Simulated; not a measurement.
Notes on K2PtCl6

```
K Pt Cl
1.0
     0.00000    4.81099    4.81099
     4.81099    0.00000    4.81099
     4.81099    4.81099    0.00000
K Pt Cl
2 1 6
Direct
  0.25000 0.25000 0.25000
  0.75000 0.75000 0.75000
  0.00000 0.00000 0.00000
  0.76098 0.23902 0.23902
  0.23902 0.76098 0.23902
  0.23902 0.76098 0.76098
  0.76098 0.23902 0.76098
  0.23902 0.23902 0.76098
  0.76098 0.76098 0.23902
```

Method: r2SCAN, no spin polarisation; PAW, plane waves to 500 eV, 5×5×5 Γ-centred mesh, fermi-dirac occupations (width 0.0613 eV), atoms fixed.

**Question.** What do density and ELF say about some of the short contacts?

**Answer.** Pt–Cl at 2.30 Å: least valence density 0.73 e/Å³ and ELF 0.40 there. K–Cl at 3.40 Å: least valence density 0.05 e/Å³ and ELF 0.02 there, a closed-shell (ionic or weak) contact. Both are smooth PAW fields, read partly inside the augmentation spheres.

**Question.** Which element gives electrons and which takes them?

**Answer.** Bader charges in e: K +0.88, Pt +1.08, Cl -0.47. In the mean Pt gives up most and Cl takes most.

**Question.** Metal or insulator? Give the gap.

**Answer.** The gap is 2.10 eV, direct at the points sampled.

**Question.** What is the formation energy?

**Answer.** -1.45 eV an atom against the elements' usual phases (free molecules for gases, crystals otherwise, with no correction for O₂ or N₂), so it is bound against them; other compounds may still compete. Relaxing would lower it.

Origin: a database entry at a rescaled volume. Caveats: no spin-orbit coupling, which can shift this gap by tenths of an eV.

Timing: the run behind this (9 atoms in its input) took 2 min of wall time on one thread (processor not recorded). Launch command: `dft run input.yaml --threads 1 --pin off --max-ram 2560MiB --backend cpu --events-out ev --progress --plain --runs-dir out`. The program was a development build.
